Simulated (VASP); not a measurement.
Input of a VASP 6.6.1 run:

The input INCAR:

```
ALGO = Fast
EDIFF = 1E-6
ENCUT = 520
GGA = PE
ISIF = 2
ISMEAR = -1
LASPH = True
LCHARG = False
LREAL = False
LWAVE = False
NBANDS = 16
NELM = 100
PREC = Accurate
SIGMA = 0.02
```

File KPOINTS:

```
k-points
0
Gamma
  11 11 11
```

The input POSCAR:

```
GaSb
1.0
    0.0000000000      3.0590000000      3.0590000000
    3.0590000000      0.0000000000      3.0590000000
    3.0590000000      3.0590000000      0.0000000000
Sb Ga
1 1
Direct
    0.7663452109      0.7663452109      0.7336547891
    0.0000000000      0.0000000000      0.0000000000
```

Potentials or basis: VASP PAW PBE potentials, release 64 (Sb, Ga_d).

Command:

```console
$ cat potpaw_PBE.64/Sb/POTCAR potpaw_PBE.64/Ga_d/POTCAR > POTCAR
$ mpirun -np 1 vasp_std > vasp.out
```

Problem. What does it give for the pressure?

Solution. 2.6 GPa.

Problem. Estimate the largest force.

Solution. 0.813 eV/Å.

Stress tensor (GPa, compression positive):
```
2.72 2.15 0.00
2.15 2.72 0.00
0.00 0.00 2.45
```

Time and hardware: the PBE single point behind this (2 atoms in its input) took 58 s (wall time) on one MPI rank of Intel Xeon 6975P-C (Granite Rapids). The host was shared, so the time is rough.
